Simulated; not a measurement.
# What is wrong with this input? (AlNi)

The input below was meant for crystalline AlNi, with r2SCAN, plane waves and PAW.

```yaml
crystal:
  lattice:
    - [1.938694, -1.95319015, 0.0]
    - [1.938694, 1.95319015, 0.0]
    - [0.0, 0.0, 3.0994300413]
  atoms:
    - { symbol: Al, position: [0.0, 0.0, 0.0] }
    - { symbol: Ni, position: [0.5, 0.5, 0.5] }
basis:
  ecutwfc: 500
kpoints:
  mp_grid: { grid: [16, 16, 14] }
  mesh: [4, 4, 4]
hamiltonian:
  xc: r2scan
scf:
  occupations: { method: gaussian, width: 0.1 }
output:
  forces: true
  stress: true
  eigenvalues: true
```

Command:

```bash
dft run input.yaml --threads 1 --pin off --max-ram 2560MiB --backend cpu --events-out ev --progress --plain --runs-dir out
```

From the log:

```text
Error: YAML parse error: error: line 13 column 3: unknown field `mesh`, expected one of mp_grid, list, band_path, initial_grid, further_shifts
  --> <input>:13:3
   |
11 | kpoints:
12 |   mp_grid: { grid: [16, 16, 14] }
13 |   mesh: [4, 4, 4]
   |   ^ unknown field `mesh`, expected one of mp_grid, list, band_path, initial_grid, further_shifts
14 | hamiltonian:
15 |   xc: r2scan
   |
```

Task: What is the cause?
A. Two atoms' positions swapped
B. A key that the program doesn't know
C. A total moment locked at a wrong value
D. Lattice vectors converted from bohr twice
E. No spin polarisation on a magnet

Result: B. The parser takes only the keys that it knows. The cure is the key removed, its setting being given under the right name.

The change to the input:

```diff
 kpoints:
-  mesh: [4, 4, 4]
```

The mended run converges, with a pressure of 0.56 GPa, no gap.

The mended run took 70 s on 1 thread of Intel(R) Xeon(R) Processor @ 2.50GHz (Skylake/Cascade Lake) (shared host), peak memory 0.57 GiB.